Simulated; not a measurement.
# TePb: stiffness from a series of strains

```
CELL_PARAMETERS angstrom
0.00000 3.22700 3.22700
3.22700 0.00000 3.22700
3.22700 3.22700 0.00000
ATOMIC_POSITIONS crystal
Te 0.50000 0.50000 0.50000
Pb 0.00000 0.00000 0.00000
```

Atoms are numbered in the order listed.

The cell is COD entry 9008696, as deposited and not checked against the literature; nothing was relaxed.

Spin–orbit coupling is left out, though it moves levels of the heavy atoms by tenths of an eV or more.

The calculation used DFT, PBEsol, all-electron LAPW, scalar-relativistic.

Sampling and basis: a Γ-centred 10×10×10 k mesh, Fermi–Dirac smearing of 0.03 eV, basis error target 0.5 meV/atom, no spin polarisation.

The strain is applied along the Cartesian axes of the cell as listed (the other components stay zero). Fractional coordinates are held (clamped ions).

σ is the change of stress from the unstrained cell, whose pressure is -0.22 GPa (positive in compression); in σ tension is positive, so slopes are stress–strain coefficients at that pressure.

Only quantities that a quadratic follows smoothly over the whole series are listed; rougher ones are left out.

| εxx = εyy | σzz (GPa) | σxx (GPa) |
| --- | --- | --- |
| -0.0200 | -0.16 | -2.92 |
| -0.0100 | -0.08 | -1.36 |
| 0.0000 | 0.00 | 0.00 |
| 0.0200 | 0.18 | 2.21 |

(1) Fit the series and read off the stiffness at zero strain.

(2) One run, at εxx = εyy = 0.0100, is withheld. Predict its row.

Answers

(1) Least-squares fits y = p0 + p1 x + p2 x² to the rows give σzz (GPa): p1 = 8.48, p2 = 23; σxx (GPa): p1 = 128, p2 = -900. So 2 C12 = 8 GPa and C11 + C12 = 128 GPa.

(2) The fits give 0.09, 1.20; the run gave 0.09, 1.19.

Timing: 5 timed runs behind this (inputs of 2 atoms) needed 25 to 48 s of wall time each (median 43 s), on one thread of Intel Xeon Platinum 8259CL (Skylake/Cascade Lake) or Intel Xeon Platinum 8375C (Ice Lake). Launch command: `dft run input.yaml --threads 1 --pin off --max-ram 3072MiB --backend cpu --events-out ev --progress --plain --runs-dir out`. The hosts were shared, so the times are rough. The program was a development build.
